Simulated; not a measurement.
Calculated 81Br NMR of the central transition for H₄BrN

Cell: a structure deposited in the COD, ions relaxed with PBE at fixed cell.

```
H Br N
1.0
     5.82600    0.00000    0.00000
     0.00000    5.82600    0.00000
     0.00000    0.00000    4.13600
H Br N
8 2 2
Direct
  0.00000 0.14719 0.14395
  0.35281 0.50000 0.14395
  0.00000 0.85281 0.14395
  0.64719 0.50000 0.14395
  0.50000 0.35281 0.85605
  0.85281 0.00000 0.85605
  0.50000 0.64719 0.85605
  0.14719 0.00000 0.85605
  0.00000 0.50000 0.42508
  0.50000 0.00000 0.57492
  0.00000 0.00000 0.00000
  0.50000 0.50000 0.00000
```

Sites (sets of like atoms) are named by element and the number of their first atom in this list.

The numbers come from a DFT calculation (PBE, plane waves and PAW (field gradients read without the response of the frozen cores, which leaves them typically 4 to 6 % off), scalar-relativistic, 420 eV cutoff, Γ-centred 5×5×7 k-points, Fermi–Dirac smearing 0.02 eV).

81Br has I = 3/2 and Q = 257.9 mb (Pyykkö 2018); at 28.2 T its Larmor frequency is ν₀ = 325.4 MHz. Only the quadrupole interaction is simulated: positions count from each site's isotropic chemical shift, and shift anisotropy, dipolar and J coupling are left out.

(1) What does the 81Br spectrum (static powder) show for each site?

Answers

(1) 

```csv
site,first shell,C_Q (MHz),η,P_Q (MHz),δ_QIS (ppm),breadth (kHz)
Br,4 H at 2.36 Å; also 8 N at 3.40–3.76 Å,-22.9,0.00,22.9,-123,209
```

δ_QIS = −(ν_Q²/30ν₀²)[I(I+1) − 3/4](1 + η²/3) × 10⁶ ppm with ν_Q = 3|C_Q|/[2I(2I−1)]; it falls as 1/B₀² in ppm, and the breadth as 1/B₀ in kHz.

An axis of threefold or higher order runs through Br, so V_zz lies along it and η is zero.

Time and hardware: a run of the calculation behind this (12 atoms in its input) took 14 s on one thread of Intel Xeon Platinum 8488C (Sapphire Rapids), with a peak memory of 0.47 GiB. Launch command: `dft run input.yaml --threads 1 --pin off --max-ram 3072MiB --backend cpu --events-out ev --progress --plain --runs-dir out`. The host was shared, so the time is rough. The program was a development build.
